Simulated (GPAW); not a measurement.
# BP (F-43m) in GPAW: notebook

Aim: see how the results for BP move with the level of theory and the settings. Levels: PBE, BLYP, MS2. Tasks: band structure, equation of state.

Everything below comes from runs of GPAW 26.7.0. Logs are shortened: lines on timing, memory, paths and dates and some standing lists are left out, and cuts for length are marked. The log counts tension as positive stress, the text compression.

**1. The structure**

Symmetry: F-43m, No. 216, cubic system. Conventional cell: a = 4.538 Å, b = 4.538 Å, c = 4.538 Å, α = 90.00°, β = 90.00°, γ = 90.00°. P (site symmetry -43m) is surrounded by 4 B at 1.97 Å. Around B (site symmetry -43m) lie 4 P at 1.97 Å.

**2. Band structure, PBE**

run.py reads:

```python
from ase.dft.bandgap import bandgap
from ase.io import read, write
from gpaw import GPAW

atoms = read('BP.xyz')

calc = GPAW(mode='lcao',
            h=0.16,
            basis='dzp',
            xc='PBE',
            kpts={'size': (10, 10, 10), 'gamma': True},
            occupations={'name': 'fermi-dirac', 'width': 0.05},
            convergence={'density': 1e-05, 'energy': 1e-05},
            maxiter=150,
            txt='gpaw.txt')
atoms.calc = calc
energy = atoms.get_potential_energy()
forces = atoms.get_forces()
calc.write('gs.gpw')
write('result.traj', atoms)
print(f'Energy: {energy:.6f} eV')
print('Forces (eV/A):')
print(forces.round(4))
print('Fermi level:', round(calc.get_fermi_level(), 4), 'eV')
print(f'Gap: {bandgap(calc)[0]:.4f} eV, direct: {bandgap(calc, direct=True)[0]:.4f} eV')

path = atoms.cell.bandpath('GXWKGLUWLK,UX', npoints=60, eps=1e-4)
bs_calc = calc.fixed_density(kpts=path, symmetry='off', txt='bands.txt')
bs = bs_calc.band_structure()
bs.write('bs.json')
print(f'Gap on the path: {bandgap(bs_calc)[0]:.4f} eV')
```

BP.xyz reads:

```xyz
2
Lattice="0.0000000000 2.2690000000 2.2690000000 2.2690000000 0.0000000000 2.2690000000 2.2690000000 2.2690000000 0.0000000000" Properties=species:S:1:pos:R:3 pbc="T T T"
P      3.4035000000      3.4035000000      3.4035000000
B      0.0000000000      0.0000000000      0.0000000000
```

Potentials or basis: GPAW PAW data sets (gpaw-data 1.2.1), lcao:dzp.

Launch:

```
OMP_NUM_THREADS=1 python run.py
```

gpaw.txt:

```text
__  _  _
 | _ |_)|_||  |
 |__||  | ||/\| - 26.7.0

Input parameters:
  mode=LCAO(),
  basis={'default': 'dzp'},
  convergence={'density': 1e-05, 'energy': 1e-05},
  h=0.16,
  kpts=MonkhorstPack(size=(10, 10, 10), gamma=True),
  maxiter=150,
  occupations=Occupations(name='fermi-dirac', width=0.05),
  xc=XC(name='PBE')

                  P

       B

Atoms  # Å, Bohr magnetons
|   | symbol |        x |        y |        z |    initial magnetic moments |
|---|--------|----------|----------|----------|-----------------------------|
| 0 |      P | 3.403500 | 3.403500 | 3.403500 | ( 0.0000,  0.0000,  0.0000) |
| 1 |      B | 0.000000 | 0.000000 | 0.000000 | ( 0.0000,  0.0000,  0.0000) |

Unit cell  # Å
| periodic |        x |        y |        z |  lengths |    angles |
|----------|----------|----------|----------|----------|-----------|
|      yes | 0.000000 | 2.269000 | 2.269000 | 3.208851 | 60.000000 |
|      yes | 2.269000 | 0.000000 | 2.269000 | 3.208851 | 60.000000 |
|      yes | 2.269000 | 2.269000 | 0.000000 | 3.208851 | 60.000000 |

Number of symmetries: 24
Symmetry operations  # r_c * U_cc + t_c -> r_c
|    | kind |            matrix            |
|----|------|------------------------------|
|  0 |  E   |  1, 0, 0,  0, 1, 0,  0, 0, 1 |
|  1 |  σ   |  1, 0, 0,  0, 0, 1,  0, 1, 0 |
|  2 |  σ   |  1, 0,-1,  0, 1,-1,  0, 0,-1 |
|  3 |  C3  |  1, 0,-1,  0, 0,-1,  0, 1,-1 |
|  4 |  C3  |  1,-1, 0,  0,-1, 1,  0,-1, 0 |
|  5 |  σ   |  1,-1, 0,  0,-1, 0,  0,-1, 1 |
|  6 |  σ   |  0, 1, 0,  1, 0, 0,  0, 0, 1 |
|  7 |  C3  |  0, 1, 0,  0, 0, 1,  1, 0, 0 |
|  8 |  C2  |  0, 1,-1,  1, 0,-1,  0, 0,-1 |
|  9 |  S4  |  0, 1,-1,  0, 0,-1,  1, 0,-1 |
| 10 |  C3  |  0, 0, 1,  1, 0, 0,  0, 1, 0 |
| 11 |  σ   |  0, 0, 1,  0, 1, 0,  1, 0, 0 |
| 12 |  S4  |  0, 0,-1,  1, 0,-1,  0, 1,-1 |
| 13 |  C3  |  0, 0,-1,  0, 1,-1,  1, 0,-1 |
| 14 |  S4  |  0,-1, 1,  1,-1, 0,  0,-1, 0 |
| 15 |  C2  |  0,-1, 1,  0,-1, 0,  1,-1, 0 |
| 16 |  C3  |  0,-1, 0,  1,-1, 0,  0,-1, 1 |
| 17 |  S4  |  0,-1, 0,  0,-1, 1,  1,-1, 0 |
| 18 |  S4  | -1, 1, 0, -1, 0, 1, -1, 0, 0 |
| 19 |  C3  | -1, 1, 0, -1, 0, 0, -1, 0, 1 |
| 20 |  C3  | -1, 0, 1, -1, 1, 0, -1, 0, 0 |
| 21 |  S4  | -1, 0, 1, -1, 0, 0, -1, 1, 0 |
| 22 |  σ   | -1, 0, 0, -1, 1, 0, -1, 0, 1 |
| 23 |  C2  | -1, 0, 0, -1, 0, 1, -1, 1, 0 |

BZ-sampling:
  Number of BZ points: 1000
  Number of IBZ points: 47

  Monkhorst-Pack size: [10, 10, 10]
  Monkhorst-Pack shift: [0.05, 0.05, 0.05]

K-points  # in reciprocal-cell coordinates
|     |                                coordinates |     weight |
|-----|--------------------------------------------|------------|
|   0 | (  0.00000000,   0.00000000,   0.00000000) | 0.00100000 |
|   1 | (  0.10000000,   0.10000000,   0.00000000) | 0.00600000 |
|   2 | (  0.10000000,   0.10000000,   0.10000000) | 0.00800000 |
|   3 | (  0.20000000,   0.10000000,   0.10000000) | 0.01200000 |
|   4 | (  0.20000000,   0.20000000,   0.00000000) | 0.00600000 |
|   5 | (  0.20000000,   0.20000000,   0.10000000) | 0.02400000 |
|   6 | (  0.20000000,   0.20000000,   0.20000000) | 0.00800000 |
|   7 | (  0.30000000,   0.20000000,   0.10000000) | 0.02400000 |
|   8 | (  0.30000000,   0.20000000,   0.20000000) | 0.02400000 |
|   9 | (  0.30000000,   0.30000000,   0.00000000) | 0.00600000 |
| ... |                                            |            |
|  46 | (  0.50000000,   0.50000000,   0.50000000) | 0.00400000 |

basis functions: 26
Spin-components: 1 (collinear spins)
Bands:           8
Projectors:      10
Spin-degeneracy: 2
Datatype:        <class 'complex'>

Parallelization:
  kpt:    1
  domain: 1
  band:   1

Density:
  Valence electrons: 8.0
  Components: 1
  Grid points: [16 16 16]
  Charge: 0.0  # |e|

Potential:
  Grid points: [16 16 16]

species:
  P:
    name:    Phosphorus
    Z:       15.0
    valence: 5
    core:    10
    charge:  0.0  # [|e|]
    compensation charges:
      type: gauss
      rc: 0.30  # [Å]
      lmax: 2
    cutoffs:
      filter: 1.69  # [Å]
      core: 1.81  # [Å]
    projectors
[... 66 lines left out ...]
    core:    10
    charge:  0.0  # [|e|]
    compensation charges:
      type: gauss
      rc: 0.30  # [Å]
      lmax: 2
    cutoffs:
      filter: 1.69  # [Å]
      core: 1.81  # [Å]
    projectors
    | kind |    occ | energy [eV] | rcut [Å] |
    |------|--------|-------------|----------|
    |   3s |  2.000 |     -13.968 |    0.953 |
    |   3p |  3.000 |      -5.506 |    0.953 |
    |    s |        |      13.244 |    0.953 |
    |    p |        |      21.705 |    0.953 |
    |    d |        |       0.000 |    0.953 |

    LCAO basis set for P:
      Name: dzp
      File: <dir>
      Number of radial functions: 5
      Number of spherical harmonics: 13
        l=0, rc=6.0938 Bohr: 3s-sz confined orbital
        l=1, rc=7.7031 Bohr: 3p-sz confined orbital
        l=0, rc=3.4375 Bohr: 3s-dz split-valence wave
        l=1, rc=4.4688 Bohr: 3p-dz split-valence wave
        l=2, rc=7.7031 Bohr: d-type Gaussian polarization
      Number of RI-basis functions 0

  B:
    name:    Boron
    Z:       5.0
    valence: 3
    core:    2
    charge:  0.0  # [|e|]
    compensation charges:
      type: gauss
      rc: 0.20  # [Å]
      lmax: 2
    cutoffs:
      filter: 1.14  # [Å]
      core: 1.38  # [Å]
    projectors
    | kind |    occ | energy [eV] | rcut [Å] |
    |------|--------|-------------|----------|
    |   2s |  2.000 |      -9.443 |    0.635 |
    |   2p |  1.000 |      -3.606 |    0.635 |
    |    s |        |      17.768 |    0.635 |
    |    p |        |      23.605 |    0.635 |
    |    d |        |       0.000 |    0.635 |

    LCAO basis set for B:
      Name: dzp
      File: <dir>
      Number of radial functions: 5
      Number of spherical harmonics: 13
        l=0, rc=6.6719 Bohr: 2s-sz confined orbital
        l=1, rc=8.2188 Bohr: 2p-sz confined orbital
        l=0, rc=3.7500 Bohr: 2s-dz split-valence wave
        l=1, rc=4.6094 Bohr: 2p-dz split-valence wave
        l=2, rc=8.2188 Bohr: d-type Gaussian polarization
      Number of RI-basis functions 0

Reference energy: -9972.403226  # eV

eigensolver:
  <gpaw.new.lcao.eigensolver.LCAOEigensolver object>
density mixing:
  MSR1-Mixer
  Pratt-step length: 0.05
  Maximum mixing coefficient: 0.75
  Old densities: 10
  SVD Regularization: 0.005
  Good broyden scale: 1.0
  Trust region scale: 1.0
  Backstep threshold: 4.0
  History deletion threshold: 6.0
  Fourier metric: weight=20.0, sigma=0.015

occupation numbers:
  Fermi-Dirac:
    width: 0.0500  # eV

FastPoissonSolver using
    Stencil: 12*3+1=37 point O(h^6) finite-difference Laplacian
    FFT axes: [np.int64(0), np.int64(1), np.int64(2)]
    FST axes: []

xc functional:
  name: PBE with 2 nearest neighbor stencil
interpolation: tri-quintic # 5. degree polynomial

convergence criteria:
- Maximum integral of absolute [dens]ity change: 1e-05 electrons / valence electron
- Maximum [total energy] change in last 3 cyles: 1e-05 eV / valence electron
- Maximum integral of absolute [eigenst]ate change: 4e-08 eV^2 / valence electron
maximum number of iterations: 150

SCF iterations
|iter     | |      energy | eigst |  dens |
|---------|-|-------------|-------|-------|
|iter:   1| |  -13.096554 |      c|       |
|iter:   2| |  -13.002056 |      c| -0.75 |
|iter:   3| |  -12.629635 |      c| -0.79 |
|iter:   4| |  -12.628254 |      c| -1.48 |
|iter:   5| |  -12.628468 |      c| -1.94 |
|iter:   6| |  -12.628477 |      c| -2.84 |
|iter:   7| |  -12.628477c|      c| -3.83 |
|iter:   8| |  -12.628477c|      c| -4.68 |
|iter:   9| |  -12.628477c|      c| -5.70c|

Converged in 9 steps
Energy contributions relative to reference atoms: (reference = -9972.403226)

Energy contributions:
  Kinetic:          12.576082
  Coulomb:         -10.768052
  Zero:              0.002423
  External:          0.000000
  Xc:              -14.438930
  Entropy:          -0.000000
  Spinorbit:         0.000000
  ----------------------------
  Free energy:     -12.628477
  Extrapolated:    -12.628477

dipole moment: (-3.307052, -3.307052, -3.307052)  # |e|*Ang

Fermi level: 8.891
Eigenvalues  # (at kpt = [0.000, 0.000, 0.000])
| band index |      eig [eV] | occ [0-2] |
|------------|---------------|-----------|
|          0 |        -7.254 |     2.000 |
|          1 |         8.221 |     2.000 |
|          2 |         8.221 |     2.000 |
|          3 |         8.221 |     2.000 |
|          4 |        11.682 |     0.000 |
|          5 |        11.682 |     0.000 |
|          6 |        11.682 |     0.000 |
|          7 |        15.865 |     0.000 |

Gap: 1.373 eV
Transition (v -> c):
  (s=0, k=0, n=3, [0.00, 0.00, 0.00]) -> (s=0, k=24, n=4, [0.40, 0.40, 0.00])
Direct/indirect transitions are different
Direct gap: 3.460 eV
Transition at: (s=0, k=0, n=3, [0.00, 0.00, 0.00])

Forces  # eV/Ang
|       x |        y |       z |
|---------|----------|---------|
| 0.00000 | -0.00000 | 0.00000 |  # P    0
| 0.00000 | -0.00000 | 0.00000 |  # B    1

# Writing to gs.gpw (mode='')
```

Wall time 4.2 min (1 thread of Intel Xeon Platinum 8259CL at 2.50GHz (Skylake/Cascade Lake), shared host); peak memory 0.17 GiB.

Results:

- Free energy: -12.6285 eV
- Band gap on the k mesh: 1.37 eV, indirect (least direct gap 3.46 eV)
- Band gap along the path: 1.40 eV, indirect (least direct gap 3.46 eV)

Levels at the corners of the path, in eV from the valence-band top:
| point | band 1 | band 2 | band 3 | band 4 | band 5 | band 6 | band 7 |
| --- | --- | --- | --- | --- | --- | --- | --- |
| Γ | -15.47 | 0.00 | 0.00 | 0.00 | 3.46 | 3.46 | 3.46 |
| X | -10.65 | -8.61 | -4.12 | -4.12 | 1.54 | 1.76 | 12.26 |
| W | -10.38 | -8.09 | -5.68 | -5.48 | 5.56 | 6.98 | 7.47 |
| K | -10.66 | -8.19 | -6.23 | -3.51 | 2.31 | 6.30 | 9.90 |
| Γ | -15.47 | 0.00 | 0.00 | 0.00 | 3.46 | 3.46 | 3.46 |
| L | -12.17 | -9.06 | -1.77 | -1.77 | 3.88 | 4.97 | 4.97 |
| U | -10.66 | -8.19 | -6.23 | -3.51 | 2.31 | 6.30 | 9.90 |
| W | -10.38 | -8.09 | -5.68 | -5.48 | 5.56 | 6.98 | 7.47 |
| L | -12.17 | -9.06 | -1.77 | -1.77 | 3.88 | 4.97 | 4.97 |
| K | -10.66 | -8.19 | -6.23 | -3.51 | 2.31 | 6.30 | 9.90 |
| U | -10.66 | -8.19 | -6.23 | -3.51 | 2.31 | 6.30 | 9.90 |
| X | -10.65 | -8.61 | -4.12 | -4.12 | 1.54 | 1.76 | 12.26 |

Caveat: the real-space grid adds noise to forces; the basis of atomic orbitals isn't converged, which shifts pressures, moduli and gaps.

**3. Band structure, BLYP**

run.py reads:

```python
from ase.dft.bandgap import bandgap
from ase.io import read, write
from ase.units import GPa
from gpaw import GPAW, PW, setup_paths

setup_paths.insert(0, '.')

atoms = read('POSCAR')

calc = GPAW(mode=PW(800),
            xc='BLYP',
            kpts={'size': (10, 10, 10), 'gamma': True},
            occupations={'name': 'fermi-dirac', 'width': 0.05},
            nbands=11,
            convergence={'density': 1e-05, 'energy': 1e-05},
            eigensolver='davidson',
            maxiter=150,
            txt='gpaw.txt')
atoms.calc = calc
energy = atoms.get_potential_energy()
forces = atoms.get_forces()
stress = atoms.get_stress()
calc.write('gs.gpw')
write('result.traj', atoms)
print(f'Energy: {energy:.6f} eV')
print('Forces (eV/A):')
print(forces.round(4))
print('Stress (GPa):', (stress / GPa).round(3))
print('Fermi level:', round(calc.get_fermi_level(), 4), 'eV')
print(f'Gap: {bandgap(calc)[0]:.4f} eV, direct: {bandgap(calc, direct=True)[0]:.4f} eV')

path = atoms.cell.bandpath('GXWKGLUWLK,UX', npoints=100, eps=1e-4)
bs_calc = calc.fixed_density(kpts=path, symmetry='off', nbands=19,
                             convergence={'bands': 'CBM+6.0', 'eigenstates': 1e-6}, txt='bands.txt')
bs = bs_calc.band_structure()
bs.write('bs.json')
print(f'Gap on the path: {bandgap(bs_calc)[0]:.4f} eV')
```

POSCAR reads:

```
BP
1.0
    0.0000000000      2.2690000000      2.2690000000
    2.2690000000      0.0000000000      2.2690000000
    2.2690000000      2.2690000000      0.0000000000
P B
1 1
Direct
    0.7500000000      0.7500000000      0.7500000000
    0.0000000000      0.0000000000      0.0000000000
```

Potentials or basis: PAW data sets generated in the run's folder for this functional, pw.

Launch:

```
gpaw-setup -f BLYP B P
OMP_NUM_THREADS=1 python run.py
```

Wall time 46 s (1 thread of Intel Xeon Platinum 8259CL at 2.50GHz (Skylake/Cascade Lake), shared host); peak memory 0.23 GiB.

The run converged. Its results:

| Quantity | Value |
| --- | --- |
| Free energy | -11.3916 eV |
| Pressure | 6.2 GPa |
| Band gap on the k mesh | 1.51 eV, indirect (least direct gap 3.55 eV) |
| Band gap along the path | 1.51 eV, indirect (least direct gap 3.55 eV) |

Levels at the corners of the path, in eV from the valence-band top:
| point | band 2 | band 3 | band 4 | band 5 | band 6 | band 7 |
| --- | --- | --- | --- | --- | --- | --- |
| Γ | 0.00 | 0.00 | 0.00 | 3.55 | 3.55 | 3.55 |
| X | -8.44 | -4.01 | -4.01 | 1.63 | 1.95 | 12.10 |
| W | -7.94 | -5.49 | -5.29 | 5.53 | 7.00 | 7.36 |
| K | -8.03 | -6.03 | -3.41 | 2.43 | 6.20 | 9.80 |
| Γ | 0.00 | 0.00 | 0.00 | 3.55 | 3.55 | 3.55 |
| L | -8.84 | -1.72 | -1.72 | 3.92 | 4.90 | 4.90 |
| U | -8.03 | -6.03 | -3.41 | 2.43 | 6.20 | 9.80 |
| W | -7.94 | -5.49 | -5.29 | 5.53 | 7.00 | 7.36 |
| L | -8.84 | -1.72 | -1.72 | 3.92 | 4.90 | 4.90 |
| K | -8.03 | -6.03 | -3.41 | 2.43 | 6.20 | 9.80 |
| U | -8.03 | -6.03 | -3.41 | 2.43 | 6.20 | 9.80 |
| X | -8.44 | -4.01 | -4.01 | 1.63 | 1.95 | 12.10 |

**4. Equation of state, MS2**

run.py reads:

```python
from ase.eos import EquationOfState
from ase.io import Trajectory
from ase.spacegroup import crystal
from ase.units import GPa
from gpaw import GPAW, PW

# P 4c
# B 4a
atoms = crystal(['P', 'B'],
                basis=[[0.25, 0.25, 0.25],
                       [0.0, 0.0, 0.0]],
                spacegroup=216, setting=1,  # F-43m
                cellpar=[4.538, 4.538, 4.538, 90.0, 90.0, 90.0],
                primitive_cell=True)

traj = Trajectory('eos.traj', 'w')
volumes, energies = [], []
for x in [0.94, 0.96, 0.98, 1.0, 1.02, 1.04, 1.06]:
    a = atoms.copy()
    a.set_cell(atoms.cell * x**(1 / 3), scale_atoms=True)
    calc = GPAW(mode=PW(800),
                xc='MGGA_X_MS2+GGA_C_REGTPSS',
                kpts={'size': (10, 10, 10), 'gamma': True},
                occupations={'name': 'fermi-dirac', 'width': 0.05},
                nbands=11,
                convergence={'density': 1e-05, 'energy': 1e-05},
                maxiter=150,
                txt=f'eos-{x:.2f}.txt')
    a.calc = calc
    energies.append(a.get_potential_energy(force_consistent=True))
    volumes.append(a.get_volume())
    p = -a.get_stress()[:3].mean() / GPa
    calc.write(f'eos-{x:.2f}.gpw')
    traj.write(a)
    print(f'{x:.2f} {volumes[-1]:10.4f} A^3 {energies[-1]:14.6f} eV {p:9.3f} GPa', flush=True)

v0, e0, B = EquationOfState(volumes, energies, eos='birchmurnaghan').fit()
print(f'V0 = {v0:.4f} A^3, E0 = {e0:.6f} eV, B0 = {B / GPa:.2f} GPa')
```

Potentials or basis: GPAW PAW data sets (gpaw-data 1.2.1), pw.

Launch:

```
OMP_NUM_THREADS=1 python run.py
```

It took 7.3 min on 1 thread of Intel Xeon Platinum 8259CL at 2.50GHz (Skylake/Cascade Lake), shared host; peak memory 0.47 GiB.

Results (log left out):

```yaml
Equilibrium_volume: "11.61 Å³/atom (rough: see the caveat)"
Bulk_modulus: 177 GPa (rough)
```

Energy against volume, from the lowest point:
| volume (Å³/atom) | energy (meV/atom) |
| --- | --- |
| 10.981 | 20.07 |
| 11.214 | 7.49 |
| 11.448 | 0.97 |
| 11.682 | 0.00 |
| 11.915 | 3.99 |
| 12.149 | 12.67 |
| 12.383 | 25.49 |

Caveat: the PAW data sets were made with another functional, which shifts forces and pressure a little.

**5. Band structure, PBE**

run.py reads:

```python
from ase.dft.bandgap import bandgap
from ase.io import read, write
from gpaw import GPAW

atoms = read('BP.cif')

calc = GPAW(mode='lcao',
            h=0.16,
            basis='sz(dzp)',
            xc='PBE',
            kpts={'size': (10, 10, 10), 'gamma': True},
            occupations={'name': 'fermi-dirac', 'width': 0.05},
            convergence={'density': 1e-05, 'energy': 1e-05},
            maxiter=150,
            txt='gpaw.txt')
atoms.calc = calc
energy = atoms.get_potential_energy()
forces = atoms.get_forces()
calc.write('gs.gpw')
write('result.traj', atoms)
print(f'Energy: {energy:.6f} eV')
print('Forces (eV/A):')
print(forces.round(4))
print('Fermi level:', round(calc.get_fermi_level(), 4), 'eV')
print(f'Gap: {bandgap(calc)[0]:.4f} eV, direct: {bandgap(calc, direct=True)[0]:.4f} eV')

path = atoms.cell.bandpath('GXWKGLUWLK,UX', npoints=80, eps=1e-4)
bs_calc = calc.fixed_density(kpts=path, symmetry='off', txt='bands.txt')
bs = bs_calc.band_structure()
bs.write('bs.json')
print(f'Gap on the path: {bandgap(bs_calc)[0]:.4f} eV')
```

BP.cif reads:

```cif
data_BP
_cell_length_a 3.20885057
_cell_length_b 3.20885057
_cell_length_c 3.20885057
_cell_angle_alpha 60.00000000
_cell_angle_beta 60.00000000
_cell_angle_gamma 60.00000000
_space_group_name_H-M_alt 'P1'
_space_group_name_Hall 'P 1'
_space_group_IT_number 1
loop_
_space_group_symop_operation_xyz
'x,y,z'
loop_
_atom_site_label
_atom_site_type_symbol
_atom_site_symmetry_multiplicity
_atom_site_Wyckoff_symbol
_atom_site_fract_x
_atom_site_fract_y
_atom_site_fract_z
_atom_site_occupancy
P1 P 1 a 0.7500000000 0.7500000000 0.7500000000 1
B1 B 1 a 0.0000000000 0.0000000000 0.0000000000 1
```

Potentials or basis: GPAW PAW data sets (gpaw-data 1.2.1), lcao:sz(dzp).

Launch:

```
OMP_NUM_THREADS=1 python run.py
```

It took 48 s on 1 thread of Intel Xeon Platinum 8259CL at 2.50GHz (Skylake/Cascade Lake), shared host; peak memory 0.14 GiB.

The run converged, but some of its settings lie outside the range that counts as converged, so its numbers aren't taken as properties of the crystal.

What came out:

| Quantity | Value |
| --- | --- |
| Free energy | -11.2406 eV |
| Band gap on the k mesh | 3.00 eV, indirect (least direct gap 4.18 eV) |
| Band gap along the path | 2.99 eV, indirect (least direct gap 4.18 eV) |

Caveat: the real-space grid adds noise to forces; the basis of atomic orbitals isn't converged, which shifts pressures, moduli and gaps.

**6. Overview**

| task | level | potentials or basis | cutoff (eV) | band path | band points | eigensolver | grid spacing | gap on the mesh (eV) |
| --- | --- | --- | --- | --- | --- | --- | --- | --- |
| band structure | PBE | GPAW PAW data sets (gpaw-data 1.2.1), lcao:dzp | - | GXWKGLUWLK,UX | 60 | - | 0.16 Å | 1.37 |
| band structure | BLYP | PAW data sets generated in the run's folder for this functional, pw | 800 | GXWKGLUWLK,UX | 100 | davidson | - | 1.51 |
| equation of state | MS2 | GPAW PAW data sets (gpaw-data 1.2.1), pw | 800 | - | - | - | - | - |

Alike in all rows: no spin polarisation; cell as given; k mesh 10 × 10 × 10; smearing fermi-dirac 0.05 eV.

Caveats: the real-space grid adds noise to forces (some runs); the basis of atomic orbitals isn't converged, which shifts pressures, moduli and gaps (some runs); the PAW data sets were made with another functional, which shifts forces and pressure a little (some runs).

Absolute energies hang on the potentials; compare differences alone.
